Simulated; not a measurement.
# Levels of theory for ZnSnO3 (R3c)

All numbers come from an electronic-structure code. The values are computed, non-magnetic, and not measurements.

The cell is ZnSnO3 (R3c) from a database structure; cell and atoms were relaxed with r2SCAN. It is trigonal, R3c (No. 161); conventional cell a = 5.270 Å, c = 14.021 Å, 11.24 Å³ an atom. Around Zn lie 6 O at 1.99–2.33 Å; around Sn lie 6 O at 2.04–2.10 Å; around O lie 2 Zn at 1.99–2.33 Å and 2 Sn at 2.04–2.10 Å.

```
CELL_PARAMETERS angstrom
2.63486 1.52124 4.67365
-2.63486 1.52124 4.67365
0.00000 -3.04247 4.67365
ATOMIC_POSITIONS crystal
Zn 0.28361 0.28361 0.28361
Zn 0.78361 0.78361 0.78361
Sn 0.00147 0.00147 0.00147
Sn 0.50147 0.50147 0.50147
O 0.89235 0.21419 0.60697
O 0.60697 0.89235 0.21419
O 0.21419 0.60697 0.89235
O 0.10697 0.71419 0.39235
O 0.71419 0.39235 0.10697
O 0.39235 0.10697 0.71419
```

Relaxed lattice by functional, symmetry kept:
```csv
functional,k mesh,a (Å),c (Å),volume (Å³/atom)
PBE,6×6×6,5.342,14.210,11.71
r2SCAN,6×6×6,5.270,14.021,11.24
PBEsol,6×6×6,5.278,14.010,11.27
```

Band edges at fixed r2SCAN geometry:

| level | k mesh | gap (eV) | kind | edges | least direct gap (eV) | rough cost |
| --- | --- | --- | --- | --- | --- | --- |
| PBE | 6×6×6 | 1.41 | direct | Γ | 1.41 | 70 core-seconds |
| PBE+SOC | 6×6×6 | 1.40 | direct | Γ | 1.40 | 5 core-minutes |
| r2SCAN | 6×6×6 | 2.00 | direct | Γ | 2.00 | 90 core-seconds |
| HSE06 | 4×4×4 | 3.14 | direct | Γ | 3.14 | 21 core-minutes |
| PBE0 | 4×4×4 | 3.85 | direct | Γ | 3.85 | 20 core-minutes |

PBE: smearing of 0.02 eV; the others have fixed occupations.
Wave cutoffs: 420 eV, 500 eV (r2SCAN).
Costs come from shared machines and give only the order; PBE's includes the band path. The runs had 4 threads of Intel(R) Xeon(R) Processor @ 2.50GHz (Skylake/Cascade Lake) (shared host).

HSE06 gives a direct gap of 3.14 eV at Γ. Spin-orbit coupling changes the PBE gap by -0.01 eV, to 1.40 eV.

r2SCAN covers 34 % of the step from PBE to HSE06, while HSE06 needs about 15 times r2SCAN's cost (on a coarser mesh). For gaps to 0.1 eV, spin-orbit coupling (up to 0.01 eV here) can be left out. All these functionals give a gap of the same kind, direct.

Only the levels marked +SOC include spin-orbit coupling.

The meshes of the hybrids are coarse, so their gaps aren't converged to the digits shown.
